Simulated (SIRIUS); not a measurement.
# K2Se (Fm-3m) in SIRIUS: equation of state

How stiff is K2Se in PBEsol, and what volume does it want? The cell is scaled to several volumes.

Program: SIRIUS 7.12.0. These are calculated values, not measurements. Logs are shortened: lines on timing, memory, paths and dates and some standing lists are left out, and cuts for length are marked. The log counts tension as positive stress, the text compression.

### Step 1. Starting point

Symmetry: Fm-3m, No. 225, cubic system. Conventional cell: a = 7.676 Å, b = 7.676 Å, c = 7.676 Å, α = 90.00°, β = 90.00°, γ = 90.00°. Se (site symmetry m-3m) has 8 K at 3.32 Å as nearest neighbours. K (site symmetry -43m) is surrounded by 4 Se at 3.32 Å.

### Step 2. Equation of state, PBEsol, 35.43 Å³/atom (volume scaled by 0.94)

Contents of sirius.json:

```json
{
  "control": {
    "processing_unit": "cpu",
    "std_evp_solver_name": "lapack",
    "gen_evp_solver_name": "lapack",
    "verbosity": 2,
    "print_forces": false,
    "ortho_rf": true,
    "use_second_variation": true,
    "rmt_max": 3.0,
    "num_bands_to_print": 24,
    "save_wf": true
  },
  "parameters": {
    "electronic_structure_method": "full_potential_lapwlo",
    "xc_functionals": ["XC_GGA_X_PBE_SOL", "XC_GGA_C_PBE_SOL"],
    "core_relativity": "dirac",
    "valence_relativity": "iora",
    "num_fv_states": 28,
    "smearing": "fermi_dirac",
    "smearing_width": 0.0018374661,
    "pw_cutoff": 20,
    "gk_cutoff": 3.5,
    "lmax_apw": 10,
    "lmax_rho": 8,
    "lmax_pot": 8,
    "num_mag_dims": 0,
    "auto_rmt": 0,
    "ngridk": [6, 6, 6],
    "shiftk": [0, 0, 0],
    "num_dft_iter": 80,
    "energy_tol": 1e-07,
    "density_tol": 1e-05,
    "use_symmetry": true
  },
  "settings": {"tol_ne": 1e-10},
  "iterative_solver": {"type": "exact"},
  "mixer": {"type": "anderson", "beta": 0.5, "max_history": 8},
  "unit_cell": {
    "lattice_vectors": [[0.0, 7.1047116313, 7.1047116313], [7.1047116313, 0.0, 7.1047116313], [7.1047116313, 7.1047116313, 0.0]],
    "atom_types": ["K", "Se"],
    "atom_files": {"K": "K.json", "Se": "Se.json"},
    "atoms": {"K": [[0.75, 0.75, 0.75], [0.25, 0.25, 0.25]], "Se": [[0.0, 0.0, 0.0]]}
  }
}
```

Contents of K.json:

```json
{
  "name": "potassium",
  "symbol": "K",
  "number": 19,
  "mass": 39.0983,
  "rmin": 1e-06,
  "rmt": 2.4,
  "nrmt": 800,
  "rinf": 22.7,
  "core": "1s2s2p",
  "valence": [
    {"basis": [{"enu": -0.15, "dme": 0, "n": 0, "auto": 0}, {"enu": -0.15, "dme": 1, "n": 0, "auto": 0}]},
    {"l": 0, "n": 1, "basis": [{"enu": -0.05, "dme": 0, "n": 0, "auto": 0}]},
    {"l": 1, "n": 2, "basis": [{"enu": -0.05, "dme": 0, "n": 0, "auto": 0}]},
    {"l": 2, "n": 3, "basis": [{"enu": -0.05, "dme": 0, "n": 0, "auto": 0}]},
    {"l": 3, "n": 4, "basis": [{"enu": -0.05, "dme": 0, "n": 0, "auto": 0}]}
  ],
  "lo": [
    {"l": 0, "basis": [{"enu": -0.05, "dme": 0, "n": 0, "auto": 0}, {"enu": -0.05, "dme": 1, "n": 0, "auto": 0}]},
    {
      "l": 0,
      "basis": [{"enu": -1.2526, "dme": 0, "n": 3, "auto": 1}, {"enu": -1.2526, "dme": 1, "n": 3, "auto": 1}]
    },
    {
      "l": 0,
      "basis": [{"enu": -1.2526, "dme": 1, "n": 3, "auto": 1}, {"enu": -0.05, "dme": 0, "n": 0, "auto": 0}]
    },
    {
      "l": 0,
      "basis": [{"enu": -0.05, "dme": 0, "n": 0, "auto": 0}, {"enu": 2.7278, "dme": 0, "n": 0, "auto": 0}]
    },
    {"l": 1, "basis": [{"enu": -0.05, "dme": 0, "n": 0, "auto": 0}, {"enu": -0.05, "dme": 1, "n": 0, "auto": 0}]},
    {
      "l": 1,
      "basis": [{"enu": -0.6534, "dme": 0, "n": 3, "auto": 1}, {"enu": -0.6534, "dme": 1, "n": 3, "auto": 1}]
    },
    {
      "l": 1,
      "basis": [{"enu": -0.6534, "dme": 1, "n": 3, "auto": 1}, {"enu": -0.05, "dme": 0, "n": 0, "auto": 0}]
    },
    {
      "l": 1,
      "basis": [{"enu": -0.05, "dme": 0, "n": 0, "auto": 0}, {"enu": 3.1444, "dme": 0, "n": 0, "auto": 0}]
    },
    {"l": 2, "basis": [{"enu": -0.05, "dme": 0, "n": 0, "auto": 0}, {"enu": -0.05, "dme": 1, "n": 0, "auto": 0}]},
    {"l": 2, "basis": [{"enu": -0.05, "dme": 1, "n": 0, "auto": 0}, {"enu": -0.05, "dme": 2, "n": 0, "auto": 0}]},
    {
      "l": 2,
      "basis": [{"enu": -0.05, "dme": 0, "n": 0, "auto": 0}, {"enu": 2.6583, "dme": 0, "n": 0, "auto": 0}]
    },
    {"l": 3, "basis": [{"enu": -0.05, "dme": 0, "n": 0, "auto": 0}, {"enu": -0.05, "dme": 1, "n": 0, "auto": 0}]}
  ],
  "free_atom": [... radial grid and density of the free atom, the start of the SCF ...]
}
```

Contents of Se.json:

```json
{
  "name": "selenium",
  "symbol": "Se",
  "number": 34,
  "mass": 78.96,
  "rmin": 1e-06,
  "rmt": 2.4,
  "nrmt": 800,
  "rinf": 13.6,
  "core": "1s2s2p3s",
  "valence": [
    {"basis": [{"enu": -0.15, "dme": 0, "n": 0, "auto": 0}, {"enu": -0.15, "dme": 1, "n": 0, "auto": 0}]},
    {"l": 0, "n": 1, "basis": [{"enu": -0.1983, "dme": 0, "n": 0, "auto": 0}]},
    {"l": 1, "n": 2, "basis": [{"enu": -0.05, "dme": 0, "n": 0, "auto": 0}]},
    {"l": 2, "n": 3, "basis": [{"enu": -0.05, "dme": 0, "n": 0, "auto": 0}]},
    {"l": 3, "n": 4, "basis": [{"enu": -0.05, "dme": 0, "n": 0, "auto": 0}]}
  ],
  "lo": [
    {
      "l": 0,
      "basis": [{"enu": -0.1983, "dme": 0, "n": 0, "auto": 0}, {"enu": -0.1983, "dme": 1, "n": 0, "auto": 0}]
    },
    {
      "l": 0,
      "basis": [{"enu": -0.1983, "dme": 1, "n": 0, "auto": 0}, {"enu": -0.1983, "dme": 2, "n": 0, "auto": 0}]
    },
    {
      "l": 0,
      "basis": [{"enu": -0.1983, "dme": 0, "n": 0, "auto": 0}, {"enu": 1.885, "dme": 0, "n": 0, "auto": 0}]
    },
    {"l": 1, "basis": [{"enu": -0.05, "dme": 0, "n": 0, "auto": 0}, {"enu": -0.05, "dme": 1, "n": 0, "auto": 0}]},
    {
      "l": 1,
      "basis": [{"enu": -5.4106, "dme": 0, "n": 3, "auto": 1}, {"enu": -5.4106, "dme": 1, "n": 3, "auto": 1}]
    },
    {
      "l": 1,
      "basis": [{"enu": -5.4106, "dme": 1, "n": 3, "auto": 1}, {"enu": -0.05, "dme": 0, "n": 0, "auto": 0}]
    },
    {
      "l": 1,
      "basis": [{"enu": -0.05, "dme": 0, "n": 0, "auto": 0}, {"enu": 3.1444, "dme": 0, "n": 0, "auto": 0}]
    },
    {"l": 2, "basis": [{"enu": -0.05, "dme": 0, "n": 0, "auto": 0}, {"enu": -0.05, "dme": 1, "n": 0, "auto": 0}]},
    {
      "l": 2,
      "basis": [{"enu": -1.7695, "dme": 0, "n": 3, "auto": 1}, {"enu": -1.7695, "dme": 1, "n": 3, "auto": 1}]
    },
    {
      "l": 2,
      "basis": [{"enu": -1.7695, "dme": 1, "n": 3, "auto": 1}, {"enu": -0.05, "dme": 0, "n": 0, "auto": 0}]
    },
    {
      "l": 2,
      "basis": [{"enu": -0.05, "dme": 0, "n": 0, "auto": 0}, {"enu": 3.5611, "dme": 0, "n": 0, "auto": 0}]
    },
    {"l": 3, "basis": [{"enu": -0.05, "dme": 0, "n": 0, "auto": 0}, {"enu": -0.05, "dme": 1, "n": 0, "auto": 0}]},
    {
      "l": 3,
      "basis": [{"enu": -0.05, "dme": 0, "n": 0, "auto": 0}, {"enu": 2.9708, "dme": 0, "n": 0, "auto": 0}]
    }
  ],
  "free_atom": [... radial grid and density of the free atom, the start of the SCF ...]
}
```

Contents of sirius_start.json:

```json
{
  "control": {
    "processing_unit": "cpu",
    "std_evp_solver_name": "lapack",
    "gen_evp_solver_name": "lapack",
    "verbosity": 1,
    "print_forces": false,
    "ortho_rf": true,
    "use_second_variation": true,
    "rmt_max": 3.0,
    "num_bands_to_print": 24,
    "save_wf": false
  },
  "parameters": {
    "electronic_structure_method": "full_potential_lapwlo",
    "xc_functionals": ["XC_LDA_X", "XC_LDA_C_PW"],
    "core_relativity": "dirac",
    "valence_relativity": "iora",
    "num_fv_states": 28,
    "smearing": "fermi_dirac",
    "smearing_width": 0.0055123983,
    "pw_cutoff": 20,
    "gk_cutoff": 2.8,
    "lmax_apw": 10,
    "lmax_rho": 8,
    "lmax_pot": 8,
    "num_mag_dims": 0,
    "auto_rmt": 0,
    "ngridk": [2, 2, 2],
    "shiftk": [0, 0, 0],
    "num_dft_iter": 30,
    "energy_tol": 0.01,
    "density_tol": 0.05,
    "use_symmetry": true
  },
  "settings": {"tol_ne": 1e-10},
  "iterative_solver": {"type": "exact"},
  "mixer": {"type": "anderson", "beta": 0.5, "max_history": 8},
  "unit_cell": {
    "lattice_vectors": [[0.0, 7.1047116313, 7.1047116313], [7.1047116313, 0.0, 7.1047116313], [7.1047116313, 7.1047116313, 0.0]],
    "atom_types": ["K", "Se"],
    "atom_files": {"K": "K.json", "Se": "Se.json"},
    "atoms": {"K": [[0.75, 0.75, 0.75], [0.25, 0.25, 0.25]], "Se": [[0.0, 0.0, 0.0]]}
  }
}
```

Potentials or basis: all-electron FP-LAPW, apw+lo standard.

Run with:

```bash
$ OMP_NUM_THREADS=1 sirius.scf --input=sirius_start.json --output=start.json
$ OMP_NUM_THREADS=1 sirius.scf --input=sirius.json --output=output.json --task=1
```

The program printed:

```text
[info] SIRIUS version : 7.12.0
[info] number of MPI ranks           : 1
[info] MPI grid                      : 1 1
[info] maximum number of OMP threads : 1
[fft] FFT context for density and potential
[fft] =====================================
[fft]   plane wave cutoff                     : 20
[fft]   grid size                             : 72 72 72   total : 373248
[fft]   grid limits                           : -35 36   -35 36   -35 36
[fft]   number of G-vectors within the cutoff : 96905
[fft]   number of G-shells                    : 2424
[fft] FFT context for coarse grid
[fft] =====================================
[fft]   plane wave cutoff                     : 7
[fft]   grid size                             : 25 25 25   total : 15625
[fft]   grid limits                           : -12 12   -12 12   -12 12
[fft]   number of G-vectors within the cutoff : 4111
[fft]   number of G-shells                    : 140
[unit cell] lattice vectors
[unit cell]   a1 :       0.0000000000      7.1047116313      7.1047116313
[unit cell]   a2 :       7.1047116313      0.0000000000      7.1047116313
[unit cell]   a3 :       7.1047116313      7.1047116313      0.0000000000
[unit cell] reciprocal lattice vectors
[unit cell]   b1 :      -0.4421844005      0.4421844005      0.4421844005
[unit cell]   b2 :       0.4421844005     -0.4421844005      0.4421844005
[unit cell]   b3 :       0.4421844005      0.4421844005     -0.4421844005
[unit cell] unit cell volume :       717.24802591 [a.u.^3]
[unit cell] 1/sqrt(omega)    :         0.03733923
[unit cell] MT volume        :       173.71750737 (24.22%)
[unit cell] IT volume        :       543.53051854 (75.78%)
[... 352 lines left out ...]
[diagonalize] ik:    3   -5.284786   -5.284786   -5.284786   -1.625490   -1.625487   -1.625487   -1.625412   -1.625412   -1.039591   -1.039589   -0.441595   -0.437627   -0.437202   -0.437202   -0.436762   -0.436762   -0.336833   -0.000188    0.023758    0.023758    0.199038    0.200320    0.231411    0.231411
[diagonalize] ik:    4   -5.284786   -5.284786   -5.284786   -1.625502   -1.625498   -1.625498   -1.625420   -1.625416   -1.040722   -1.038505   -0.441271   -0.441271   -0.438186   -0.437149   -0.432375   -0.432375   -0.342184    0.008462    0.020737    0.020737    0.135623    0.211557    0.228408    0.280915
[diagonalize] ...
[diagonalize] ik:   11   -5.284786   -5.284786   -5.284786   -1.625498   -1.625497   -1.625496   -1.625422   -1.625420   -1.039580   -1.039580   -0.447176   -0.441459   -0.440396   -0.434288   -0.433777   -0.430886   -0.335407    0.007772    0.012146    0.025097    0.164184    0.220439    0.250946    0.254413
[diagonalize] ik:   12   -5.284786   -5.284786   -5.284786   -1.625502   -1.625492   -1.625492   -1.625419   -1.625416   -1.040017   -1.039133   -0.448963   -0.442903   -0.442903   -0.431401   -0.431401   -0.430346   -0.335016   -0.004943    0.025976    0.025976    0.148201    0.210280    0.262369    0.276793
[diagonalize] ik:   13   -5.284786   -5.284786   -5.284786   -1.625495   -1.625491   -1.625490   -1.625419   -1.625415   -1.040028   -1.039143   -0.445476   -0.442291   -0.439643   -0.434895   -0.433337   -0.431440   -0.336527    0.002508    0.018740    0.024216    0.167417    0.221086    0.238225    0.243907
[diagonalize] ik:   14   -5.284786   -5.284786   -5.284786   -1.625496   -1.625496   -1.625491   -1.625420   -1.625418   -1.039580   -1.039579   -0.446965   -0.442881   -0.437397   -0.437292   -0.431790   -0.431639   -0.335406    0.007093    0.012986    0.024956    0.164159    0.227004    0.237730    0.252203
[diagonalize] ik:   15   -5.284786   -5.284786   -5.284786   -1.625496   -1.625494   -1.625488   -1.625417   -1.625415   -1.039796   -1.039354   -0.448379   -0.443535   -0.440110   -0.434363   -0.431138   -0.430601   -0.334950    0.002316    0.017681    0.025413    0.154581    0.221079    0.248027    0.270442
[generate_core_charge_density] atom class : 0
[generate_core_charge_density]   n,l,k : 1 0 1  energy :        -128.98777094
[generate_core_charge_density]   n,l,k : 2 0 1  energy :         -12.70681530
[generate_core_charge_density]   n,l,k : 2 1 1  energy :         -10.09646843
[generate_core_charge_density]   n,l,k : 2 1 2  energy :          -9.99037070
[generate_core_charge_density] atom class : 1
[generate_core_charge_density]   n,l,k : 1 0 1  energy :        -458.74647174
[generate_core_charge_density]   n,l,k : 2 0 1  energy :         -58.67323295
[generate_core_charge_density]   n,l,k : 2 1 1  energy :         -52.61775868
[generate_core_charge_density]   n,l,k : 2 1 2  energy :         -51.08464242
[generate_core_charge_density]   n,l,k : 3 0 1  energy :          -7.50226998
[find] Total energy                   :   -3631.34532351 (Ha),   -7262.69064702 (Ry)
[... 21 lines left out ...]
[find] valence_eval_sum               :     -57.71038384
[find] core_eval_sum                  :   -2046.25931729
[find] kinetic energy                 :    3696.37378524
[find] enuc                           :   -4375.20415834
[find] <rho|V^{XC}>                   :    -198.67734834
[find] <rho|E^{XC}>                   :    -151.68188911
[find] <mag|B^{XC}>                   :       0.00000000
[find] <rho|V^{H}>                    :   -5601.66613851
[find] smearing (-TS)                 :      -0.00000000
[find] SCF correction                 :      -0.00000731
[find] Total energy                   :   -3631.34533878 (Ha),   -7262.69067757 (Ry)
[find] Free energy (E-TS)             :   -3631.34533878 (Ha),   -7262.69067757 (Ry)
[find] band gap (eV)                  :       2.18557875
[find] Efermi                         :       0.07565609
[find] iteration : 6, RMS (target) : 4.6954e-06 (1.0000e-05) , energy difference (target) : -2.0186e-08 (1.0000e-07)
[find] converged after 7 SCF iterations!
[find] Charges and magnetic moments
[find] --------------------------------------------------------------------------------
[find] atom      charge    core leakage
[find] --------------------------------------------------------------------------------
[find]    0   17.607291    1.165399e-07
[find]    1   17.607291    1.165399e-07
[find]    2   32.511605    2.729821e-06
[find] total core leakage    : 2.96290047e-06
[find] interstitial charge   : 4.273808
[find] total charge          : 71.999995
[find] Energy
[find] --------------------------------------------------------------------------------
[find] valence_eval_sum               :     -57.71038384
[find] core_eval_sum                  :   -2046.25931729
[find] kinetic energy                 :    3696.37378524
[find] enuc                           :   -4375.20415834
[find] <rho|V^{XC}>                   :    -198.67734834
[find] <rho|E^{XC}>                   :    -151.68188911
[find] <mag|B^{XC}>                   :       0.00000000
[find] <rho|V^{H}>                    :   -5601.66613851
[find] smearing (-TS)                 :      -0.00000000
[find] SCF correction                 :      -0.00000731
[find] Total energy                   :   -3631.34533878 (Ha),   -7262.69067757 (Ry)
[find] Free energy (E-TS)             :   -3631.34533878 (Ha),   -7262.69067757 (Ry)
[find] band gap (eV)                  :       2.18557875
[find] Efermi                         :       0.07565609
```

It took 94 s on 1 thread of Arm Neoverse V2, shared host; peak memory 0.69 GiB.

What came out:

* Free energy: -98813.9406 eV
* Band gap on the k mesh: 2.19 eV, indirect (least direct gap 2.38 eV)
* All electrons inside the program's atomic spheres: Se 32.51; K 17.61 (radii K 2.4, Se 2.4 bohr)

(Continued in part 2 of 2.)
